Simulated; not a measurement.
# MgF2 as a strained film

Level of theory: DFT PBE, scalar-relativistic, plane waves, PAW. Settings: 420 eV cutoff, 6×6×8 k-mesh, Gaussian smearing of 0.02 eV, no spin polarisation.

Starting point, cell and atoms relaxed:

```yaml
crystal:
  lattice:
    - [4.69758, 0.00000, 0.00000]
    - [0.00000, 4.69758, 0.00000]
    - [0.00000, 0.00000, 3.09299]
  atoms:
    - { symbol: Mg, position: [0.50000, 0.50000, 0.50000] }
    - { symbol: Mg, position: [0.00000, 0.00000, 0.00000] }
    - { symbol: F, position: [0.69643, 0.69643, 0.00000] }
    - { symbol: F, position: [0.80357, 0.19643, 0.50000] }
    - { symbol: F, position: [0.30357, 0.30357, 0.00000] }
    - { symbol: F, position: [0.19643, 0.80357, 0.50000] }
```

The a-b plane is strained alike in both directions, as on a substrate, while c and the atoms relax within the symmetry that the strain leaves. Stress is positive in compression; energies are free energies at the smearing used, per atom.

| strain (%) | c (Å) | σ in plane (GPa) | ΔE (meV/atom) |
| --- | --- | --- | --- |
| -4.5 | 3.1942 | 8.89 | 26.97 |
| -3.0 | 3.1572 | 5.67 | 11.68 |
| -1.5 | 3.1235 | 2.72 | 2.83 |
| +0.0 | 3.0930 | 0.03 | 0.00 |
| +1.5 | 3.0662 | -2.37 | 2.56 |
| +3.0 | 3.0426 | -4.43 | 9.90 |
| +4.5 | 3.0221 | -6.13 | 21.44 |

**Question.** Get the biaxial modulus twice, from the stresses and from the energies of the innermost pair.

**Answer.** From stress: M = −Δσ/Δε = (2.72 − (-2.37)) / 0.030 = 169 GPa. Two in-plane directions each store σε/2, so the energy density is Mε²: M = (mean ΔE)/(V ε²) = 2.70 meV / (11.376 Å³ × 0.015²) × 0.16022 GPa Å³/meV = 169 GPa. The two agree.

**Question.** How well does Mε², with M from the stresses, predict the outermost points?

**Answer.** 24.4 meV predicted against 27.0 computed at -4.5 %; 24.4 meV predicted against 21.4 computed at +4.5 %. Compression costs more than stretching, the usual sign of bonds that stiffen as they shorten.

**Question.** How does c respond, and up to what thickness can a film with 1 % or 2 % misfit stay coherent on a thick substrate?

**Answer.** c answers with ε_c = −0.62 ε. In an isotropic solid that ratio is 2ν/(1 − ν), so ν = r/(2 + r) = 0.24. A film of thickness h stores Mε²h per area, 16.9 mJ/m² per nm at 1 %. The Matthews–Blakeslee balance for pure edge misfit dislocations, h = b/(8πf(1 + ν)) × (ln(h/b) + 1), with b taken as the in-plane vector a = 4.70 Å, solved by iteration, gives 5.1 nm at f = 1 % and 1.8 nm at 2 %. This is an isotropic estimate in which the moduli cancel; the real Burgers vector, glide system, anisotropy and slow kinetics can shift it by a factor of a few, mostly upward.

Cost: 14 of the runs behind this (inputs of 6 atoms) needed 2.5 to 20 s of wall time each (median 5.9 s), on one thread of Intel Xeon 6975P-C (Granite Rapids). For example: PBE single point, 2.5 s; PBE cell relaxation (6 runs), 12 to 20 s each. Launch command: `dft run input.yaml --threads 1 --pin off --max-ram 2560MiB --backend cpu --events-out ev --progress --plain --runs-dir out`. The times give a sense of scale, and aren't a controlled comparison. The hosts were shared, so the times are rough. The program was a development build.
